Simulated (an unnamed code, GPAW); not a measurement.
## A script for BAsO$_{4}$ (GLLB-SC)

These are simulated results from GPAW 26.7.0, not measurements. The cell began as a measured structure and was relaxed with r2SCAN in plane waves (unnamed code). All runs are without spin polarisation.

The symmetry is I-4 (No. 82, tetragonal); conventional cell a = 4.485 Å, c = 6.813 Å, 11.42 Å³ an atom. B has 4 O at 1.47 Å; As has 4 O at 1.69 Å; O has 1 B at 1.47 Å and 1 As at 1.69 Å.

GLLB-SC is a model potential. Its fundamental gap is the Kohn-Sham gap plus a derivative discontinuity, which the script evaluates at the band edges among the listed k points. Its total energy isn't variational and serves nothing here.

The script, run.py:

```python
import json
from ase import Atoms
from gpaw import GPAW, PW, FermiDirac

atoms = Atoms(['B', 'As', 'O', 'O', 'O', 'O'],
              cell=[[-2.24257099, 2.24257099, 3.4066319], [2.24257099, -2.24257099, 3.4066319], [2.24257099, 2.24257099, -3.4066319]],
              scaled_positions=[[0.75, 0.25, 0.5], [0.0, 0.0, 0.0], [0.407980319, 0.290498006, 0.433418818], [0.709501994, 0.142920812, 0.117482313], [0.857079188, 0.974561501, 0.566581182], [0.025438499, 0.592019681, 0.882517687]],
              pbc=True)
calc = GPAW(mode=PW(400), xc='GLLBSC', kpts={'size': (6, 6, 6), 'gamma': True},
            occupations=FermiDirac(0.02), maxiter=100, legacy_gpaw=True, txt='gpaw.txt')
atoms.calc = calc
res = {'energy': atoms.get_potential_energy(force_consistent=True)}
res['electrons'] = calc.get_number_of_electrons()
res['k'] = calc.get_ibz_k_points().tolist()
res['levels'] = [calc.get_eigenvalues(kpt=i).tolist() for i in range(len(res['k']))]
points = [[0.0, 0.0, 0.0], [0.0, 0.0, 0.5], [0.25, 0.25, 0.25], [0.0, 0.5, 0.0], [0.5, 0.5, -0.5], [0.358338, 0.641662, -0.358338], [-0.358338, 0.358338, 0.358338], [-0.216677, 0.216677, 0.5], [0.5, 0.5, -0.216677]]
bands = calc.fixed_density(kpts=points, symmetry='off', nbands=round(res['electrons']) // 2 + 6, convergence={'bands': -2}, txt='bands.txt')
res['points'] = [bands.get_eigenvalues(kpt=i).tolist() for i in range(len(points))]
homo, lumo = bands.get_homo_lumo()
potential = calc.hamiltonian.xc.response.calculate_discontinuity_potential(homo, lumo)
res['discontinuity'] = bands.hamiltonian.xc.response.calculate_discontinuity(potential)
json.dump(res, open('results.json', 'w'))
print('free energy (eV):', round(res['energy'], 5))
```

Command: `python run.py`.

The log gpaw.txt, trimmed of paths, versions and times, then the last line on the terminal. An iter line gives the energy in eV and the logarithms of the changes of orbitals (plane waves alone) and density (c: converged):

```
___ ___ ___ _ _ _
 |   |   |_  | | | |

 | | | | | . | | | |

 |__ |  _|___|_____|  26.7.0
 |___|_|

Input parameters:
  kpts: {gamma: True,
         size: (6, 6, 6)}
  maxiter: 100
  mode: {ecut: 400.0,
         name: pw}
  occupations: {fixmagmom: False,
                name: fermi-dirac,
                width: 0.02}
  xc: GLLBSC

System changes: positions, numbers, cell, pbc, initial_charges, initial_magmoms

Initialize ...

species:
  B:
    name:    Boron
    Z:       5.0
    valence: 3
    core:    2
    charge:  0.0  # [|e|]
    compensation charges:
      type: gauss
      rc: 0.20  # [Å]
      lmax: 2
    cutoffs:
      filter: 1.14  # [Å]
      core: 1.38  # [Å]
    projectors
    | kind |    occ | energy [eV] | rcut [Å] |

    |------|--------|-------------|----------|

    |   2s |  2.000 |     -10.319 |    0.635 |

    |   2p |  1.000 |      -4.115 |    0.635 |

    |    s |        |      16.892 |    0.635 |

    |    p |        |      23.096 |    0.635 |

    |    d |        |       0.000 |    0.635 |

    Using partial waves for B as LCAO basis

  As:
    name:    Arsenic
    Z:       33.0
    valence: 5
    core:    28
    charge:  0.0  # [|e|]
    compensation charges:
      type: gauss
      rc: 0.33  # [Å]
      lmax: 2
    cutoffs:
      filter: 1.87  # [Å]
      core: 2.96  # [Å]
    projectors
    | kind |    occ | energy [eV] | rcut [Å] |

    |------|--------|-------------|----------|

    |   4s |  2.000 |     -16.478 |    1.058 |

    |   4p |  3.000 |      -7.456 |    1.058 |

    |    s |        |      10.734 |    1.058 |

    |    p |        |      19.755 |    1.058 |

    |    d |        |       0.000 |    1.058 |

    Using partial waves for As as LCAO basis

  O:
    name:    Oxygen
    Z:       8.0
    valence: 6
    core:    2
    charge:  0.0  # [|e|]
    compensation charges:
      type: gauss
      rc: 0.21  # [Å]
      lmax: 2
    cutoffs:
      filter: 1.17  # [Å]
      core: 0.83  # [Å]
    projectors
    | kind |    occ | energy [eV] | rcut [Å] |

    |------|--------|-------------|----------|

    |   2s |  2.000 |     -28.986 |    0.688 |

    |   2p |  4.000 |     -13.358 |    0.598 |

    |    s |        |      -1.774 |    0.688 |

    |    p |        |      13.853 |    0.598 |

    |    d |        |       0.000 |    0.619 |

    Using partial waves for O as LCAO basis

Reference energy: -70259.141947  # eV

Spin-paired calculation

Convergence criteria:
 Maximum [total energy] change in last 3 cyles: 0.0005 eV / valence electron
 Maximum integral of absolute [dens]ity change: 0.0001 electrons / valence electron
 Maximum integral of absolute [eigenst]ate change: 4e-08 eV^2 / valence electron
 Maximum number of scf [iter]ations: 100
 (Square brackets indicate name in SCF output, whereas a 'c' in
 the SCF output indicates the quantity has converged.)

Symmetries present (total): 4

  ( 1  0  0)  ( 0  1  0)  ( 0  0  1)  (-1 -1 -1)
  ( 0  1  0)  ( 1  0  0)  (-1 -1 -1)  ( 0  0  1)
  ( 0  0  1)  (-1 -1 -1)  ( 0  1  0)  ( 1  0  0)

216 k-points: 6 x 6 x 6 Monkhorst-Pack grid + [1/12,1/12,1/12]
36 k-points in the irreducible part of the Brillouin zone
       k-points in crystal coordinates                weights
   0:     0.00000000    0.00000000    0.00000000          1/216
   1:     0.16666667   -0.16666667    0.00000000          4/216
   2:     0.16666667   -0.16666667    0.16666667          4/216
   3:     0.16666667    0.00000000    0.00000000          8/216
   4:     0.16666667    0.16666667   -0.16666667          2/216
   5:     0.33333333   -0.33333333   -0.16666667          4/216
   6:     0.33333333   -0.33333333    0.00000000          4/216
   7:     0.33333333   -0.33333333    0.16666667          4/216
   8:     0.33333333   -0.33333333    0.33333333          4/216
   9:     0.33333333   -0.16666667   -0.16666667          8/216
          ...
  35:     0.50000000    0.50000000    0.50000000          1/216

Wave functions: Plane wave expansion
  Cutoff energy: 400.000 eV
  Number of coefficients (min, max): 1228, 1275
  Pulay-stress correction: 0.000000 eV/Ang^3 (de/decut=0.000000)
  Using FFTW library
  ScaLapack parameters: grid=1x1, blocksize=None
  Wavefunction extrapolation:
    Improved wavefunction reuse through dual PAW basis

Occupation numbers: Fermi-Dirac:
  width: 0.0200  # eV

Eigensolver
   Davidson(niter=2)

Densities:
  Coarse grid: 24*24*24 grid
  Fine grid: 48*48*48 grid
  Total Charge: 0.000000

Density mixing:
  Method: separate
  Backend: msr1
  Linear mixing parameter: 0.05
  old densities: 10
  Width of damping distribution: 1.1
  Damping of long wavelength oscillations: 20

Hamiltonian:
  XC and Coulomb potentials evaluated on a 48*48*48 grid
  Using the GLLBSC Exchange-Correlation functional
  External potential:
    NoExternalPotential

XC parameters: GLLBSC functional being used consists of
  -----------------------------------------------------------------------
  | Weight | Module     | Description                                   |

  -----------------------------------------------------------------------
  |  1.000 | SCREENING  | GGA_X_PBE_SOL with 2 nearest neighbor stencil |

  |  1.000 | RESPONSE   | eps=0.0500 eV                                 |

  |  1.000 | XC         | GGA_C_PBE_SOL with 2 nearest neighbor stencil |

  -----------------------------------------------------------------------

Total number of cores used: 1

Number of atoms: 6
Number of atomic orbitals: 24
Number of bands in calculation: 24
Number of valence electrons: 32
Bands to converge: occupied

... initialized

Initializing position-dependent things.

Density initialized from atomic densities
Creating initial wave functions:
  24 bands from LCAO basis set
Positions:
   0 B      0.000000    2.242571    1.703316    ( 0.0000,  0.0000,  0.0000)
   1 As     0.000000    0.000000    0.000000    ( 0.0000,  0.0000,  0.0000)
   2 O      0.708510    1.235435    0.902960    ( 0.0000,  0.0000,  0.0000)
   3 O     -1.007136    1.534061    2.503672    ( 0.0000,  0.0000,  0.0000)
   4 O      1.534061    1.007136    4.309592    ( 0.0000,  0.0000,  0.0000)
   5 O      3.249707    0.708510   -0.902960    ( 0.0000,  0.0000,  0.0000)

Unit cell:
           periodic     x           y           z      points  spacing
  1. axis:    yes   -2.242571    2.242571    3.406632    24     0.1561
  2. axis:    yes    2.242571   -2.242571    3.406632    24     0.1561
  3. axis:    yes    2.242571    2.242571   -3.406632    24     0.1321

  Lengths:   4.654395   4.654395   4.654395
  Angles:  122.391593 122.391593  85.905265

Effective grid spacing dv^(1/3) = 0.1705

iter:   1   -44.978514
iter:   2   -45.761221   -1.66  -0.75
iter:   3   -36.411770   -0.27  -0.77
iter:   4   -36.098502   -0.99  -0.87
iter:   5   -37.104454   -1.15  -1.42
iter:   6   -35.573715   -2.17  -1.30
iter:   7   -35.150540   -2.47  -1.84
iter:   8   -35.261269   -4.00  -2.50
iter:   9   -35.279154   -5.38  -3.27
iter:  10   -35.275028   -6.20  -3.57
iter:  11   -35.275539c  -7.26  -4.17c
iter:  12   -35.275921c  -8.53c -4.65c

Converged after 12 iterations.

Energy contributions relative to reference atoms: (reference = -70259.141947)

Kinetic:        +29.497495
Potential:      -16.562507
External:        +0.000000
XC:             -47.841862
Entropy (-ST):   +0.000000
Local:           -0.369047
SIC:             +0.000000
--------------------------
Free energy:    -35.275921
Extrapolated:   -35.275921

GLLBSC response reference energy: -1.41856 eV (from HOMO)

Showing only first 2 kpts
 Kpt  Band  Eigenvalues  Occupancy
  0    14     -1.90819    2.00000
  0    15     -1.79006    2.00000
  0    16      4.28717    0.00000
  0    17      7.61303    0.00000

  1    14     -1.81469    2.00000
  1    15     -1.76416    2.00000
  1    16      4.77101    0.00000
  1    17      7.89539    0.00000

Fermi level: 3.48580

Gap: 5.706 eV
Transition (v -> c):
  (s=0, k=21, n=15, [0.50, 0.00, 0.50]) -> (s=0, k=0, n=16, [0.00, 0.00, 0.00])
Direct/indirect transitions are different
Direct gap: 6.077 eV
Transition at: (s=0, k=0, n=15, [0.00, 0.00, 0.00])

free energy (eV): -35.27592
```

The gap in the log is over the mesh alone; results.json adds the listed points. GLLB-SC gives a gap of 7.75 eV (5.706 eV Kohn-Sham over the listed points plus 2.046 eV discontinuity). On the same cell, plane-wave PBE (unnamed code, 8×8×8 k points and the special points) gives a gap of 4.86 eV and r2SCAN a gap of 5.52 eV; on shared hosts these took about 14 and 31 core-seconds on the 6-atom cell. Semilocal gaps usually lie below measured ones.

The runs are scalar-relativistic, without spin-orbit coupling.
